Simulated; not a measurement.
## Ga$_{2}$AsP: zone-centre modes

Theory: DFT PBEsol, scalar-relativistic, plane waves, PAW. Cutoff 420 eV, Γ-centred 12×12×12 k-points, Gaussian smearing of 0.05 eV. No spin polarisation.

Reference structure (as given, not relaxed at this level, and it needn't be the usual structure):

```
CELL_PARAMETERS angstrom
1.96511 1.13456 6.41726
-1.96511 1.13456 6.41726
0.00000 -2.26911 6.41726
ATOMIC_POSITIONS crystal
Ga 0.99756 0.99756 0.99756
Ga 0.50249 0.50249 0.50249
P 0.62502 0.62502 0.62502
As 0.12493 0.12493 0.12493
```

Harmonic modes by finite displacements of 0.02 Å, without the LO–TO term.

Q: At this geometry, is the structure stable against these modes?

A: Yes: no mode is imaginary beyond 10 cm⁻¹, and only the three translations lie near zero.

Q: List the wavenumbers in cm⁻¹.

A: 0, 0, 0, 68, 68, 219, 248, 269, 269, 336, 336, 349.

Cost: 1 run of about 6.2 core-minutes, on Intel Xeon 6975P-C (Granite Rapids) (shared hosts).